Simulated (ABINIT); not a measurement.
**TiS2 in ABINIT: convergence with nband**

TiS2:

```xyz
3
Lattice="3.4120 0.0000 0.0000 -1.7060 2.9549 0.0000 0.0000 0.0000 5.6950" Properties=species:S:1:pos:R:3 pbc="T T T"
Ti    0.0000    0.0000    0.0000
S     1.7060    0.9850    4.2713
S     0.0000    1.9699    1.4238
```

```yaml
Program: ABINIT 10.8.3 (patched build)
Task: single point
Functional: PBE
Potentials_or_basis: SPMS NC PBE v1.0
Cutoff: 816 eV
k_mesh: 9 × 9 × 5
Occupations: fermi-dirac, width 0.05 eV
Spin: no spin polarisation
```

These are the settings of the first run; the series varies nband, with any setting tied to it.

Hardware: 1 thread of Arm Neoverse N1, on a shared host.

```
nband  energy less the tightest run, at zero smearing (meV/atom)  SCF cycles  CPU time (s)  peak memory (GiB)
   13                                                       0.00          48           360               0.09
   14                                                       0.00          29           240                0.1
   15                                                       0.00          16           150                0.1
   16                                                       0.00          14           140                0.1
   17                                                       0.00          11           130                0.1
   20                                                       0.00          11           150               0.11
   26                                                       0.00          11           210               0.12
```

Against the tightest run, the energy stays within 1 meV/atom from 13 on. The tightest run that finished is the yardstick and may itself not be fully converged.
